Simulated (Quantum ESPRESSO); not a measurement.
# InP (P6_3mc) in Quantum ESPRESSO: further runs, part 2 of 2

Quantum ESPRESSO 7.5.

## 3. Dielectric tensor, PBEsol

Contents of pw.in:

```
&CONTROL
  calculation = 'scf'
  prefix = 'pwscf'
  outdir = './tmp'
  pseudo_dir = './pseudo'
  tprnfor = .true.
  tstress = .true.
  disk_io = 'low'
/
&SYSTEM
  ibrav = 0
  celldm(1) = 8
  nat = 4
  ntyp = 2
  ecutwfc = 70
  nbnd = 26
  occupations = 'smearing'
  smearing = 'fd'
  degauss = 0.00367493
/
&ELECTRONS
  conv_thr = 8d-10
  electron_maxstep = 120
  mixing_beta = 0.5
/
ATOMIC_SPECIES
In   114.8180 In.upf
P     30.9738 P.upf
CELL_PARAMETERS alat
  0.9845734489840   0.0000000000000   0.0000000000000
 -0.4922867244802   0.8526656187018   0.0000000000000
  0.0000000000000   0.0000000000000   1.6157134909325
ATOMIC_POSITIONS crystal
In     0.3333333333    0.6666666667    0.0001962500
In     0.6666666667    0.3333333333    0.5001962500
P      0.3333333333    0.6666666667    0.3748047500
P      0.6666666667    0.3333333333    0.8748047500
K_POINTS automatic
6 6 4 0 0 1
```

Contents of gamma.in:

```
&CONTROL
  calculation = 'bands'
  prefix = 'pwscf'
  outdir = './tmp'
  pseudo_dir = './pseudo'
  disk_io = 'low'
  verbosity = 'high'
/
&SYSTEM
  ibrav = 0
  celldm(1) = 8
  nat = 4
  ntyp = 2
  ecutwfc = 70
  nbnd = 26
  occupations = 'smearing'
  smearing = 'fd'
  degauss = 0.00367493
/
&ELECTRONS
  conv_thr = 1d-08
  electron_maxstep = 120
  mixing_beta = 0.5
  diago_full_acc = .true.
  startingwfc = 'random'
/
ATOMIC_SPECIES
In   114.8180 In.upf
P     30.9738 P.upf
CELL_PARAMETERS alat
  0.9845734489840   0.0000000000000   0.0000000000000
 -0.4922867244802   0.8526656187018   0.0000000000000
  0.0000000000000   0.0000000000000   1.6157134909325
ATOMIC_POSITIONS crystal
In     0.3333333333    0.6666666667    0.0001962500
In     0.6666666667    0.3333333333    0.5001962500
P      0.3333333333    0.6666666667    0.3748047500
P      0.6666666667    0.3333333333    0.8748047500
K_POINTS crystal
1
0.0 0.0 0.0 1
```

Contents of scf2.in:

```
&CONTROL
  calculation = 'scf'
  prefix = 'pwscf'
  outdir = './tmp'
  pseudo_dir = './pseudo'
  tprnfor = .true.
  tstress = .true.
  disk_io = 'low'
/
&SYSTEM
  ibrav = 0
  celldm(1) = 8
  nat = 4
  ntyp = 2
  ecutwfc = 70
  nbnd = 26
  occupations = 'fixed'
/
&ELECTRONS
  conv_thr = 1d-13
  electron_maxstep = 120
  mixing_beta = 0.5
  startingpot = 'file'
/
ATOMIC_SPECIES
In   114.8180 In.upf
P     30.9738 P.upf
CELL_PARAMETERS alat
  0.9845734489840   0.0000000000000   0.0000000000000
 -0.4922867244802   0.8526656187018   0.0000000000000
  0.0000000000000   0.0000000000000   1.6157134909325
ATOMIC_POSITIONS crystal
In     0.3333333333    0.6666666667    0.0001962500
In     0.6666666667    0.3333333333    0.5001962500
P      0.3333333333    0.6666666667    0.3748047500
P      0.6666666667    0.3333333333    0.8748047500
K_POINTS automatic
6 6 4 0 0 1
```

Contents of ph.in:

```
dielectric of InP
&INPUTPH
  prefix = 'pwscf'
  outdir = './tmp'
  tr2_ph = 1d-18
  fildyn = 'dyn'
  niter_ph = 90
  alpha_mix(1) = 0.7
  epsil = .true.
  trans = .false.
  zeu = .true.
/
0.0000000000 0.0000000000 0.0000000000
```

Potentials or basis: PseudoDojo 0.4.1 SR PBEsol standard.

Launch:

```sh
$ OMP_NUM_THREADS=1 pw.x -in pw.in > pw.out
$ OMP_NUM_THREADS=1 pw.x -in gamma.in > gamma.out
$ OMP_NUM_THREADS=1 pw.x -in scf2.in > scf2.out
$ OMP_NUM_THREADS=1 ph.x -in ph.in > ph.out
```

pw.out:

```text
This program is part of the open-source Quantum ESPRESSO suite
     for quantum simulation of materials; please cite
[... 9 lines left out ...]
     --------------------
     sticks:   dense  smooth     PW     G-vecs:    dense   smooth      PW
     Sum        1189    1189    349                54837    54837    8389

     Using Slab Decomposition

     bravais-lattice index     =            0
     lattice parameter (alat)  =       8.0000  a.u.
     unit-cell volume          =     694.4823 (a.u.)^3
     number of atoms/cell      =            4
     number of atomic types    =            2
     number of electrons       =        36.00
     number of Kohn-Sham states=           26
     kinetic-energy cutoff     =      70.0000  Ry
     charge density cutoff     =     280.0000  Ry
     scf convergence threshold =      8.0E-10
     mixing beta               =       0.5000
     number of iterations used =            8  plain     mixing
     Exchange-correlation= PBESOL
                           (   1   4  10   8   0   0   0)

     celldm(1)=   8.000000  celldm(2)=   0.000000  celldm(3)=   0.000000
     celldm(4)=   0.000000  celldm(5)=   0.000000  celldm(6)=   0.000000

     crystal axes: (cart. coord. in units of alat)
               a(1) = (   0.984573   0.000000   0.000000 )
               a(2) = (  -0.492287   0.852666   0.000000 )
               a(3) = (   0.000000   0.000000   1.615713 )

     reciprocal axes: (cart. coord. in units 2 pi/alat)
               b(1) = (  1.015668  0.586396 -0.000000 )
               b(2) = (  0.000000  1.172793  0.000000 )
               b(3) = (  0.000000 -0.000000  0.618922 )

     PseudoPot. # 1 for In read from file:
     In.upf
     Pseudo is Norm-conserving + core correction, Zval = 13.0
     Generated using ONCVPSP code by D. R. Hamann
     Using radial grid of 1940 points,  6 beta functions with:
                l(1) =   0
                l(2) =   0
                l(3) =   1
                l(4) =   1
                l(5) =   2
                l(6) =   2

     PseudoPot. # 2 for P  read from file:
     P.upf
     Pseudo is Norm-conserving + core correction, Zval =  5.0
     Generated using ONCVPSP code by D. R. Hamann
     Using radial grid of 1298 points,  6 beta functions with:
                l(1) =   0
                l(2) =   0
                l(3) =   1
                l(4) =   1
                l(5) =   2
                l(6) =   2

     atomic species   valence    mass     pseudopotential
     In               13.00   114.81800     In( 1.00)
     P                 5.00    30.97380     P ( 1.00)

     12 Sym. Ops. (no inversion) found ( 6 have fractional translation)

   Cartesian axes

     site n.     atom                  positions (alat units)
         1        In     tau(   1) = (  -0.0000000   0.5684437   0.0003171  )
         2        In     tau(   2) = (   0.4922867   0.2842219   0.8081738  )
         3        P      tau(   3) = (  -0.0000000   0.5684437   0.6055771  )
         4        P      tau(   4) = (   0.4922867   0.2842219   1.4134338  )

     number of k points=    14  Fermi-Dirac smearing, width (Ry)=  0.0037
                       cart. coord. in units 2pi/alat
        k(    1) = (   0.0000000   0.0000000   0.0773652), wk =   0.0277778
        k(    2) = (   0.0000000   0.0000000   0.2320956), wk =   0.0277778
        k(    3) = (   0.0000000   0.1954654   0.0773652), wk =   0.1666667
        k(    4) = (   0.0000000   0.1954654   0.2320956), wk =   0.1666667
        k(    5) = (   0.0000000   0.3909309   0.0773652), wk =   0.1666667
        k(    6) = (   0.0000000   0.3909309   0.2320956), wk =   0.1666667
        k(    7) = (   0.0000000  -0.5863963   0.0773652), wk =   0.0833333
        k(    8) = (   0.0000000  -0.5863963   0.2320956), wk =   0.0833333
        k(    9) = (   0.1692780   0.2931982   0.0773652), wk =   0.1666667
        k(   10) = (   0.1692780   0.2931982   0.2320956), wk =   0.1666667
        k(   11) = (   0.1692780   0.4886636   0.0773652), wk =   0.3333333
        k(   12) = (   0.1692780   0.4886636   0.2320956), wk =   0.3333333
        k(   13) = (   0.3385561   0.5863963   0.0773652), wk =   0.0555556
        k(   14) = (   0.3385561   0.5863963   0.2320956), wk =   0.0555556

     Dense  grid:    54837 G-vectors     FFT dimensions: (  45,  45,  72)

     Initial potential from superposition of free atoms

     starting charge      35.9927, renormalised to      36.0000
     Starting wfcs are   26 randomized atomic wfcs

     Self-consistent Calculation

     iteration #  1     ecut=    70.00 Ry     beta= 0.50
     Davidson diagonalization with overlap
     ethr =  1.00E-02,  avg # of iterations =  4.9

     Threshold (ethr) on eigenvalues was too large:
     Diagonalizing with lowered threshold

     Davidson diagonalization with overlap
     ethr =  5.21E-04,  avg # of iterations =  1.6

     total energy              =    -292.89252600 Ry
     estimated scf accuracy    <       0.18762800 Ry

     iteration #  2     ecut=    70.00 Ry     beta= 0.50
     Davidson diagonalization with overlap
     ethr =  5.21E-04,  avg # of iterations =  2.0

     total energy              =    -292.93261336 Ry
     estimated scf accuracy    <       0.01234137 Ry

     iteration #  3     ecut=    70.00 Ry     beta= 0.50
     Davidson diagonalization with overlap
     ethr =  3.43E-05,  avg # of iterations =  4.8

     total energy              =    -292.93321913 Ry
     estimated scf accuracy    <       0.00240420 Ry
[... 33 lines left out ...]
     total energy              =    -292.93338717 Ry
     estimated scf accuracy    <       0.00000002 Ry

     iteration #  9     ecut=    70.00 Ry     beta= 0.50
     Davidson diagonalization with overlap
     ethr =  6.55E-11,  avg # of iterations =  2.0

     total energy              =    -292.93338717 Ry
     estimated scf accuracy    <          2.6E-09 Ry

     iteration # 10     ecut=    70.00 Ry     beta= 0.50
     Davidson diagonalization with overlap
     ethr =  7.23E-12,  avg # of iterations =  3.8

     End of self-consistent calculation

          k = 0.0000 0.0000 0.0774 (  6863 PWs)   bands (ev):

    -7.5092  -7.4071  -7.3960  -7.3960  -7.3767  -7.3767  -7.2752  -7.2752
    -7.2456  -7.2456  -4.5977  -3.0692   1.2579   5.8243   5.8243   6.0586
     6.7619   6.7619   7.9164   7.9419  10.7237  10.7237  10.8918  12.0933
    12.0933  14.0703

          k = 0.0000 0.0000 0.2321 (  6892 PWs)   bands (ev):

    -7.4798  -7.4375  -7.3914  -7.3914  -7.3833  -7.3833  -7.2656  -7.2656
    -7.2533  -7.2533  -4.2612  -3.6633   2.4619   4.2050   6.0647   6.0647
     6.4481   6.4481   8.2518   8.6321  11.0304  11.0304  11.1829  11.5682
    11.5682  12.6898

          k = 0.0000 0.1955 0.0774 (  6878 PWs)   bands (ev):

    -7.5236  -7.4332  -7.3892  -7.3839  -7.3618  -7.3612  -7.2806  -7.2736
    -7.2541  -7.2424  -4.3271  -2.8682   1.3665   4.3783   4.8004   5.4123
     6.3158   6.4763   8.7242   9.0403  10.5416  11.1529  11.2124  12.0506
    12.8896  13.2673
[... 10 lines left out ...]
    -7.5523  -7.4904  -7.3714  -7.3661  -7.3323  -7.3319  -7.2901  -7.2681
    -7.2619  -7.2350  -3.6094  -2.4377   1.2511   2.8298   3.3690   4.7947
     5.5908   5.9710   8.6439   9.1389  10.7376  11.4020  11.6448  13.0550
    13.5742  14.2567

          k = 0.0000 0.3909 0.2321 (  6878 PWs)   bands (ev):

    -7.5342  -7.5087  -7.3627  -7.3551  -7.3471  -7.3410  -7.2794  -7.2699
    -7.2554  -7.2443  -3.3370  -2.8679   1.6264   2.2376   4.2444   5.0831
     5.3851   5.5591   8.4878   9.0993  10.2296  10.9826  12.4670  13.0013
    13.5742  13.6448

          k = 0.0000-0.5864 0.0774 (  6850 PWs)   bands (ev):

    -7.5658  -7.5186  -7.3640  -7.3609  -7.3195  -7.3182  -7.2953  -7.2718
    -7.2516  -7.2301  -2.9925  -2.3397   1.0007   1.8139   3.4993   4.5419
     4.9800   5.7498   8.5869   8.9280  10.5869  11.6350  11.7770  12.5286
    14.3971  15.7481

          k = 0.0000-0.5864 0.2321 (  6860 PWs)   bands (ev):

    -7.5512  -7.5319  -7.3576  -7.3469  -7.3408  -7.3296  -7.2805  -7.2689
    -7.2474  -7.2387  -2.8117  -2.5382   0.9877   1.3220   4.4750   4.8374
     5.3066   5.3256   8.2574   8.6941  10.1805  10.2852  12.5961  13.2321
    14.1212  14.5878

          k = 0.1693 0.2932 0.0774 (  6889 PWs)   bands (ev):

    -7.5414  -7.4746  -7.3734  -7.3733  -7.3423  -7.3404  -7.2828  -7.2748
    -7.2582  -7.2404  -3.8277  -2.5417   1.3805   3.4029   3.6062   4.5198
     5.7262   5.9006   9.3461   9.9180  10.6438  10.8482  11.7291  12.0896
    13.3220  13.5487

          k = 0.1693 0.2932 0.2321 (  6866 PWs)   bands (ev):

    -7.5220  -7.4943  -7.3677  -7.3652  -7.3498  -7.3471  -7.2752  -7.2730
    -7.2565  -7.2495  -3.5361  -3.0258   1.9713   2.7362   4.3674   4.7841
     5.2867   5.5052   9.2996   9.9845  10.7845  10.8514  11.5575  11.9942
    12.6860  13.4250
[... 17 lines left out ...]
    -7.5368  -7.5368  -7.3733  -7.3322  -7.3322  -7.3289  -7.2737  -7.2688
    -7.2688  -7.2453  -2.4791  -2.4791   1.4759   1.4759   2.9838   4.4178
     4.4204   4.4204   9.4725  10.7398  10.7398  12.5833  12.5833  12.9410
    13.9828  13.9828

          k = 0.3386 0.5864 0.2321 (  6891 PWs)   bands (ev):

    -7.5349  -7.5349  -7.3558  -7.3384  -7.3384  -7.3369  -7.2703  -7.2631
    -7.2631  -7.2591  -2.4539  -2.4539   1.1877   1.1877   3.3172   3.8879
     5.1870   5.1870   9.4946   9.4946  10.5889  12.1467  12.3066  12.3066
    14.3771  14.3772

     the Fermi energy is     7.3450 ev

!    total energy              =    -292.93338717 Ry
     estimated scf accuracy    <          1.7E-10 Ry
     smearing contrib. (-TS)   =      -0.00000005 Ry
     internal energy E=F+TS    =    -292.93338713 Ry

     The total energy is F=E-TS. E is the sum of the following terms:
     one-electron contribution =    -101.85916667 Ry
     hartree contribution      =      74.34187156 Ry
     xc contribution           =     -87.46918882 Ry
     ewald contribution        =    -177.94690321 Ry

     convergence has been achieved in  10 iterations

     Forces acting on atoms (cartesian axes, Ry/au):

     atom    1 type  1   force =     0.00000000    0.00000000   -0.00015593
     atom    2 type  1   force =    -0.00000000   -0.00000000   -0.00015593
     atom    3 type  2   force =    -0.00000000   -0.00000000    0.00015593
     atom    4 type  2   force =     0.00000000    0.00000000    0.00015593

     Total force =     0.000312     Total SCF correction =     0.000001

     Computing stress (Cartesian axis) and pressure

          total   stress  (Ry/bohr**3)                   (kbar)     P=       -7.67
  -0.00005133   0.00000000  -0.00000000           -7.55        0.00       -0.00
   0.00000000  -0.00005133  -0.00000000            0.00       -7.55       -0.00
   0.00000000   0.00000000  -0.00005373            0.00        0.00       -7.90

=------------------------------------------------------------------------------=
   JOB DONE.
=------------------------------------------------------------------------------=
```

Results:

- Free energy: -3985.5618 eV
- Pressure: -0.8 GPa
- Largest force: 0.004 eV/Å
- Electronic dielectric tensor (diagonal): 13.45, 13.45, 10.41
- Born charges (mean of the diagonal): In +2.47; P -2.63 e

Forces on the atoms (eV/Å):
```
In   0.000  0.000 -0.004
In   0.000  0.000 -0.004
P    0.000  0.000  0.004
P    0.000  0.000  0.004
```

Electronic dielectric tensor:
```
13.45  0.00  0.00
 0.00 13.45  0.00
 0.00  0.00 10.41
```

Born effective charge tensors (e):
atom 1, In
```
2.42 0.00 0.00
0.00 2.42 0.00
0.00 0.00 2.58
```
atom 2, In
```
2.42 0.00 0.00
0.00 2.42 0.00
0.00 0.00 2.58
```
atom 3, P
```
-2.68  0.00  0.00
 0.00 -2.68  0.00
 0.00  0.00 -2.55
```
atom 4, P
```
-2.68  0.00  0.00
 0.00 -2.68  0.00
 0.00  0.00 -2.55
```

Caveat: the mesh is thin for the dielectric tensor, Born charges and intensities, which usually come out too large; the Born charges break their sum rule by 0.33 e, a sign of too thin a mesh.
